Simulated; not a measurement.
## AlH3 with an Al vacancy: field gradients at two levels of theory

Cell: a supercell of AlH3 (space group Pnnm) built from a COD entry, with the ions relaxed around the defect (PBE).

```cif
data_structure
_symmetry_space_group_name_H-M 'P 1'
_symmetry_Int_Tables_number 1
_cell_length_a 9.3518
_cell_length_b 7.8932
_cell_length_c 9.1134
_cell_angle_alpha 66.268
_cell_angle_beta 50.593
_cell_angle_gamma 63.139
_cell_volume 457.13
loop_
_atom_site_label
_atom_site_type_symbol
_atom_site_fract_x
_atom_site_fract_y
_atom_site_fract_z
_atom_site_occupancy
Al1 Al 0.75000 0.75000 0.25000 1
Al2 Al 0.00330 0.00330 0.49670 1
Al3 Al 0.49670 0.49670 0.00330 1
Al4 Al 0.63776 0.33837 0.44955 1
Al5 Al 0.16163 0.86224 0.92568 1
Al6 Al 0.33837 0.63776 0.57432 1
Al7 Al 0.86224 0.16163 0.05045 1
Al8 Al 0.29872 0.20128 0.09624 1
Al9 Al 0.81767 0.68233 0.60184 1
Al10 Al 0.20128 0.29872 0.40376 1
Al11 Al 0.68233 0.81767 0.89816 1
H12 H 0.49286 0.00714 0.99186 1
H13 H 0.00714 0.49286 0.50814 1
H14 H 0.75000 0.25000 0.25000 1
H15 H 0.25000 0.75000 0.75000 1
H16 H 0.78446 0.50543 0.29549 1
H17 H 0.31300 0.99150 0.78584 1
H18 H 0.50543 0.78446 0.41462 1
H19 H 0.99150 0.31300 0.90966 1
H20 H 0.15894 0.04151 0.25306 1
H21 H 0.66019 0.54083 0.75756 1
H22 H 0.04151 0.15894 0.54649 1
H23 H 0.54083 0.66019 0.04142 1
H24 H 0.71554 0.99457 0.20451 1
H25 H 0.18700 0.50850 0.71416 1
H26 H 0.99457 0.71554 0.08538 1
H27 H 0.50850 0.18700 0.59034 1
H28 H 0.34106 0.45849 0.24694 1
H29 H 0.83981 0.95917 0.74244 1
H30 H 0.45849 0.34106 0.95351 1
H31 H 0.95917 0.83981 0.45858 1
H32 H 0.01951 0.97923 0.12026 1
H33 H 0.52077 0.48049 0.61900 1
H34 H 0.97923 0.01951 0.88100 1
H35 H 0.48049 0.52077 0.37974 1
H36 H 0.12602 0.37398 0.24601 1
H37 H 0.63214 0.86786 0.72635 1
H38 H 0.37398 0.12602 0.25399 1
H39 H 0.86786 0.63214 0.77365 1
H40 H 0.82695 0.19536 0.47868 1
H41 H 0.30464 0.67305 0.00100 1
H42 H 0.19536 0.82695 0.49900 1
H43 H 0.67305 0.30464 0.02132 1
H44 H 0.22973 0.27027 0.95092 1
H45 H 0.76898 0.73102 0.43670 1
H46 H 0.27027 0.22973 0.54908 1
H47 H 0.73102 0.76898 0.06330 1
```

Sites (sets of like atoms) are named by element and the number of their first atom in this list.

First run. Computed with an electronic-structure code: DFT, PBE, plane waves and PAW, scalar-relativistic, collinear spin, 420 eV cutoff, Γ-centred 3×3×3 k-points, Fermi–Dirac smearing 0.01 eV, cell charge -2. Start moments as typed (μB): 0 0 0 0 0 0 0 0 0 0 0 0 0 0 0 0 0.5 0 0.5 0 0 0 0 0 0.5 0 0.5 0 0 0 0 0 0 0 0 0 0 0 0 0 0 0 0 0.5 0 0.5 0 by atom.

```json
{"site": "Al1", "atom": "1", "V_zz (10²¹ V/m²)": "1.93", "η": "0.33", "m (μB)": "0.00"}
{"site": "Al2", "atom": "2", "V_zz (10²¹ V/m²)": "-0.34", "η": "0.43", "m (μB)": "0.00"}
{"site": "Al4", "atom": "4", "V_zz (10²¹ V/m²)": "-2.46", "η": "0.71", "m (μB)": "0.00"}
{"site": "Al8", "atom": "8", "V_zz (10²¹ V/m²)": "-3.43", "η": "0.02", "m (μB)": "0.00"}
{"site": "Al9", "atom": "9", "V_zz (10²¹ V/m²)": "0.94", "η": "0.77", "m (μB)": "0.00"}
{"site": "H12", "atom": "12", "V_zz (10²¹ V/m²)": "1.54", "η": "0.03", "m (μB)": "0.00"}
{"site": "H14", "atom": "14", "V_zz (10²¹ V/m²)": "1.67", "η": "0.04", "m (μB)": "0.00"}
{"site": "H17", "atom": "17", "V_zz (10²¹ V/m²)": "0.87", "η": "0.01", "m (μB)": "0.00"}
{"site": "H32", "atom": "32", "V_zz (10²¹ V/m²)": "-0.61", "η": "0.71", "m (μB)": "0.00"}
{"site": "H36", "atom": "36", "V_zz (10²¹ V/m²)": "-0.56", "η": "0.87", "m (μB)": "0.00"}
{"site": "H37", "atom": "37", "V_zz (10²¹ V/m²)": "-0.58", "η": "0.96", "m (μB)": "0.00"}
{"site": "H40", "atom": "40", "V_zz (10²¹ V/m²)": "1.40", "η": "0.04", "m (μB)": "0.00"}
{"site": "H44", "atom": "44", "V_zz (10²¹ V/m²)": "0.82", "η": "0.01", "m (μB)": "0.00"}
{"site": "H45", "atom": "45", "V_zz (10²¹ V/m²)": "1.44", "η": "0.01", "m (μB)": "0.00"}
```

Second run. The same atoms and settings, except that the functional is r2SCAN and the cutoff is 500 eV.

(1) What does the second run give?

Answers

(1) 

```
site  atom   V_zz     η  change of V_zz  m (μB)
 Al1     1   1.99  0.36           +0.06    0.00
 Al2     2  -0.30  0.56           +0.04    0.00
 Al4     4  -2.46  0.72            0.00    0.00
 Al8     8  -3.41  0.03           +0.02    0.00
 Al9     9   0.97  0.81           +0.03    0.00
 H12    12   1.57  0.02           +0.03    0.01
 H14    14   1.69  0.04           +0.02    0.01
 H17    17   0.87  0.01            0.00    0.04
 H32    32  -0.60  0.78           +0.01    0.00
 H36    36  -0.56  0.94            0.00    0.03
 H37    37   0.59  0.96               –    0.01
 H40    40   1.42  0.04           +0.02    0.00
 H44    44   0.82  0.01            0.00    0.09
 H45    45   1.46  0.01           +0.02    0.00
```

The largest change of V_zz along a kept axis is on Al1, from 1.93 to 1.99. On H37 the largest principal value lies along another axis in the second run, so the two V_zz can't be compared directly. The table leaves out 3 of the 17 sites, with |V_zz| up to 1.18; their tensors move by 0.02 at most along any direction. The statements above cover all sites. The absolute magnetisation of the cell goes from 0.0 to 0.8 μB.

The defect repeats with the cell of 47 atoms, so it feels its images: sites between two images don't show the values beside a lone defect, and zeros or small values of η there can come from the images' arrangement. Al and H carry a gradient in the pure host already, so the values there aren't the defect's effect alone. The relaxation keeps the symmetry of the vacancy's site, so distortions that break it, Jahn–Teller ones too, aren't explored. A uniform background compensates the cell's charge. The defect cell has no gap above 0.1 eV on its mesh, so the values can hang on the smearing and the k-mesh.
For the first run: The start moments die out, and the run ends without spin.
For the second run: The program didn't check the stability of this electronic state in full, so a lower one may lie near. With these PAW files V_zz is typically within 2 to 3 % of all-electron values, but misses above 10 % occur on Al.

Of two timed runs behind this (inputs of 47 atoms), the shorter needed 4.5 min of wall time and the longer 6.4 min, on one thread of Intel Xeon Platinum 8259CL (Skylake/Cascade Lake). Launch command: `dft run input.yaml --threads 1 --pin off --max-ram 3072MiB --backend cpu --events-out ev --progress --plain --runs-dir out`. The machines were shared with other jobs. The program was a development build.
